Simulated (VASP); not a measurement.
# HfS₂: relaxed cell and band gap, by functional

HfS₂, P-3m1 (no. 164), 3 atoms in the cell.

| Functional | Volume (Å³/atom) | Change from the starting volume (fraction) | Gap, path and mesh (eV) | Time (s) |
|---|---|---|---|---|
| vdW-DF2 | 24.40 | 0.053 | 1.26 | 1382 |
| rev-vdW-DF2 | 22.04 | -0.048 | 0.92 | 1562 |
| vdW-DF-cx | 21.73 | -0.062 | 0.87 | 1334 |
| vdW-DF3-opt1 | 21.67 | -0.064 | 0.85 | 2395 |
| vdW-DF3-opt2 | 21.80 | -0.059 | 0.86 | 2274 |

Limits: Spin-orbit coupling is left out, and with elements this heavy it changes the gap.

## Input of the first row

INCAR.step1:
```
  PREC = Accurate
  ENCUT = 600
  EDIFF = 1E-7
  ISMEAR = 0
  SIGMA = 0.02
  LREAL = False
  LASPH = True
  GGA_COMPAT = False
  ALGO = Normal
  NELM = 150
  ISIF = 3
  LWAVE = False
  LCHARG = False
  GGA = ML
  LUSE_VDW = True
  AGGAC = 0.0
  ZAB_VDW = -1.8867
  IBRION = 2
  EDIFFG = -0.002
  NSW = 60
  KPAR = 4
```

INCAR.step2, as INCAR.step1 but for:
```
- NSW = 60
+ NSW = 40
```

INCAR.step3, as INCAR.step2 but for:
```
- ISIF = 3
- IBRION = 2
- EDIFFG = -0.002
- NSW = 40
+ ISIF = 2
+ NBANDS = 18
```

KPOINTS:
```
k-points
0
Gamma
  6 6 3
```

KPOINTS_OPT:
```
path GMKGALHA,LM,KH
8
line-mode
reciprocal
 0.0000000000  0.0000000000  0.0000000000  G
 0.5000000000  0.0000000000  0.0000000000  M

 0.5000000000  0.0000000000  0.0000000000  M
 0.3333333333  0.3333333333  0.0000000000  K

 0.3333333333  0.3333333333  0.0000000000  K
 0.0000000000  0.0000000000  0.0000000000  G

 0.0000000000  0.0000000000  0.0000000000  G
 0.0000000000  0.0000000000  0.5000000000  A

 0.0000000000  0.0000000000  0.5000000000  A
 0.5000000000  0.0000000000  0.5000000000  L

 0.5000000000  0.0000000000  0.5000000000  L
 0.3333333333  0.3333333333  0.5000000000  H

 0.3333333333  0.3333333333  0.5000000000  H
 0.0000000000  0.0000000000  0.5000000000  A

 0.5000000000  0.0000000000  0.5000000000  L
 0.5000000000  0.0000000000  0.0000000000  M

 0.3333333333  0.3333333333  0.0000000000  K
 0.3333333333  0.3333333333  0.5000000000  H
```

POSCAR.step1:
```
HfS2
1.0
    3.6396641800      0.0000000000      0.0000000000
   -1.8198320900      3.1520416411      0.0000000000
    0.0000000000      0.0000000000      6.0555624700
Hf S
1 2
Direct
    0.0000000000      0.0000000000      0.0000000000
    0.3333333333      0.6666666667      0.2360479500
    0.6666666667      0.3333333333      0.7639520500
```

Commands (each step's output is kept before the next begins):
```
cat potpaw_PBE.64/Hf_pv/POTCAR potpaw_PBE.64/S/POTCAR > POTCAR
cp INCAR.step1 INCAR
cp POSCAR.step1 POSCAR
mpirun -np 4 vasp_std > vasp.out
cp CONTCAR POSCAR
rm WAVECAR CHG
cp INCAR.step2 INCAR
mpirun -np 4 vasp_std > vasp.out
cp CONTCAR POSCAR
rm WAVECAR CHG
cp INCAR.step3 INCAR
mpirun -np 4 vasp_std > vasp.out
```

Changes of the last row against the first:
```
(all steps)
- GGA = ML
+ GGA = MK
+ PARAM1 = 0.1234568
+ PARAM2 = 0.58
+ IVDW_NL = 4
```

VASP 6.6.1 took 1382 s on 4 cores (Intel Xeon Platinum 8259CL @ 2.50GHz (Skylake/Cascade Lake)), a shared host.
